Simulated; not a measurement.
Zn3S2O9: a ladder of calculations

Cell of run 1: a structure deposited in the COD, taken as it stands.

Space group P2_1/m (No. 11); a = 7.3649, b = 6.6900, c = 7.8510 Å, β = 117.21°.

```
site  Wyckoff  site symmetry       x       y       z
 Zn1       2a             -1  0.0000  0.5000  0.0000
 Zn3       2e              m  0.1648  0.7500  0.7737
 Zn5       2e              m  0.3782  0.7500  0.2537
  S7       2e              m  0.5586  0.7500  0.7149
  S9       2e              m  0.8501  0.7500  0.3041
 O11       2e              m  0.0270  0.2500  0.4933
 O13       2e              m  0.1295  0.7500  0.0068
 O15       2e              m  0.5508  0.2500  0.1718
 O17       2e              m  0.5936  0.2500  0.4874
 O19       4f              1  0.3113  0.0730  0.2416
 O23       4f              1  0.1131  0.0703  0.7883
 O27       2e              m  0.6343  0.7500  0.2600
```

One atom of each set is listed.

Relaxed positions (PBE, cell held):

Zn1 (0.0000, 0.5000, 0.0000)
Zn3 (0.1235, 0.7500, 0.7436)
Zn5 (0.3871, 0.7500, 0.2330)
S7 (0.5446, 0.7500, 0.7048)
S9 (0.8396, 0.7500, 0.2920)
O11 (0.1194, 0.2500, 0.5043)
O13 (0.1237, 0.7500, 0.9959)
O15 (0.5964, 0.2500, 0.2085)
O17 (0.5796, 0.2500, 0.5053)
O19 (0.3202, 0.0699, 0.2277)
O23 (0.0695, 0.0703, 0.7531)
O27 (0.6150, 0.7500, 0.1726)

All runs are DFT with the program (plane waves and PAW, scalar-relativistic unless spin–orbit coupling is named, Γ-centred meshes, Fermi–Dirac smearing where given) in this cell.

Run 1: PBE, atoms as given; 420 eV, 4×4×3 k-points, smearing 0.02 eV.
Run 2: PBE, atoms relaxed; 420 eV, 4×4×3 k-points, smearing 0.02 eV.
Run 3: r2SCAN, at the relaxed atoms; 500 eV, 4×4×3 k-points, smearing 0.02 eV.

| run | O11 V_zz (η) | O15 V_zz (η) | O19 V_zz (η) | O23 V_zz (η) | O27 V_zz (η) |
| --- | --- | --- | --- | --- | --- |
| 1 | 14.29 (0.03) | 13.52 (0.18) | 13.01 (0.26) | 14.28 (0.33) | 15.61 (0.08) |
| 2 | ? | ? | ? | ? | ? |
| 3 | 14.67 (0.22) | 15.55 (0.04) | 14.80 (0.26) | 14.57 (0.22) | 14.85 (0.17) |

V_zz in 10²¹ V/m²; 5 of the 12 sets of like atoms are followed.

Task: Estimate the row of run 2.

Result: O11: 14.33 (0.23); O15: 15.24 (0.06); O19: 14.42 (0.28); O23: 14.17 (0.24); O27: 14.50 (0.19). It lies nearest to run 3, from whose tensors on these sites it differs by 0.44 at most (largest principal value of the difference, on O11). Taken one at a time, the positions of the atoms (as given or relaxed) move the tensors on these sites by up to 7.59 (largest principal value of the change, on O11), the functional (r2SCAN with its higher cutoff) by 0.44 (O11). On O27 V_xx and V_yy change places between runs (or their axes turn by over 50°), so η hides a larger change.

In runs 1, 3 the atoms aren't at the calculated equilibrium (largest force 2.5, 0.61 eV/Å). The cell isn't the equilibrium one in run 1 (calculated pressure 9 GPa), and the entry's cell may itself be off.

Time and hardware: 3 timed runs behind this (inputs of 28 atoms) took 90 s to 16 min of wall time each, on one thread of Intel Xeon Platinum 8488C (Sapphire Rapids). Launch command: `dft run input.yaml --threads 1 --pin off --max-ram 3072MiB --backend cpu --events-out ev --progress --plain --runs-dir out`. The hosts were shared with other jobs. The program was a development build.
